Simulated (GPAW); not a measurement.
A run of GPAW 26.7.0:

File run.py:

```python
from ase.dft.bandgap import bandgap
from ase.io import read, write
from ase.units import GPa
from gpaw import GPAW, PW

atoms = read('GeSe.xyz')

calc = GPAW(mode=PW(600),
            xc='PBE',
            kpts={'size': (3, 7, 6), 'gamma': True},
            occupations={'name': 'methfessel-paxton', 'order': 0, 'width': 0.014},
            nbands=37,
            convergence={'density': 1e-05, 'energy': 1e-05},
            maxiter=150,
            txt='gpaw.txt')
atoms.calc = calc
energy = atoms.get_potential_energy()
forces = atoms.get_forces()
stress = atoms.get_stress()
calc.write('gs.gpw')
write('result.traj', atoms)
print(f'Energy: {energy:.6f} eV')
print('Forces (eV/A):')
print(forces.round(4))
print('Stress (GPa):', (stress / GPa).round(3))
print('Fermi level:', round(calc.get_fermi_level(), 4), 'eV')
print(f'Gap: {bandgap(calc)[0]:.4f} eV, direct: {bandgap(calc, direct=True)[0]:.4f} eV')
```

The input GeSe.xyz:

```xyz
8
Lattice="10.7900000000 0.0000000000 0.0000000000 0.0000000000 3.8200000000 0.0000000000 0.0000000000 0.0000000000 4.3800000000" Properties=species:S:1:pos:R:3 pbc="T T T"
Se     1.5969200000      0.9550000000      2.2031400000
Se     6.9919200000      0.9550000000      4.3668600000
Se     3.7980800000      2.8650000000      0.0131400000
Se     9.1930800000      2.8650000000      2.1768600000
Ge     9.4844100000      0.9550000000      0.4642800000
Ge     4.0894100000      0.9550000000      1.7257200000
Ge     6.7005900000      2.8650000000      2.6542800000
Ge     1.3055900000      2.8650000000      3.9157200000
```

Potentials or basis: GPAW PAW data sets (gpaw-data 1.2.1), pw.

Command:

```console
$ OMP_NUM_THREADS=1 python run.py
```

Hardware: 1 thread of Arm Neoverse V2, on a shared host.

How long does it take, and how much memory?

Run time: 3.7 min on 1 thread of Arm Neoverse V2 (shared host), peak memory 0.53 GiB. Counts: scf iterations 11, plane waves 6065, bands 37, k points 64.
